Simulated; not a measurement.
# Calculated coordination and 33S quadrupole coupling for Sb₂S₃

Cell: a COD entry, ions relaxed with PBE at fixed cell.

Space group Pnma (No. 62); a = 11.3110, b = 3.8389, c = 11.2230 Å.

| site | Wyckoff | site symmetry | x | y | z |
| --- | --- | --- | --- | --- | --- |
| Sb1 | 4c | .m. | 0.4734 | 0.2500 | 0.3251 |
| Sb5 | 4c | .m. | 0.3491 | 0.7500 | 0.0343 |
| S9 | 4c | .m. | 0.2911 | 0.2500 | 0.1907 |
| S13 | 4c | .m. | 0.5505 | 0.7500 | 0.1244 |
| S17 | 4c | .m. | 0.3755 | 0.7500 | 0.4403 |

One atom of each set is listed.

Method: Kohn–Sham DFT, PBE, plane waves and PAW, scalar-relativistic, 420 eV cutoff, Γ-centred 3×7×3 k-points, Fermi–Dirac smearing 0.02 eV.

Q(33S) = -69.40 mb.

(1) Order the S environments from the weakest to the strongest quadrupole coupling.
A. S17: 2 Sb at 2.57 Å, angle 97°; also 1 Sb at 3.14 Å
B. S9: 3 Sb at 2.55–2.68 Å
C. S13: 1 Sb at 2.49 Å; also 4 Sb at 2.85–3.09 Å

Answers

(1) B (7.97 MHz, η = 0.79), C (10.5 MHz, η = 0.84), A (21.8 MHz, η = 0.33).

At S17 V_zz stands upright on the plane of its two bonds (within 2°). Like point charges on the first shell alone (each adding as 1/d³) would give another order (S9 < S17 < S13): the covalent part of each bond and the atoms beyond the first shell count as well.

Without spin–orbit coupling (the program notes it for Sb) the gradients can shift by some per cent, and by up to a factor of two, as the program warns.

Timing: the run behind this (20 atoms in its input) took 2.9 min (wall time) on one thread of Arm Neoverse V2. Launch command: `dft run input.yaml --threads 1 --pin off --max-ram 3072MiB --backend cpu --events-out ev --progress --plain --runs-dir out`. The host was shared, so the time is rough. The program was a development build.
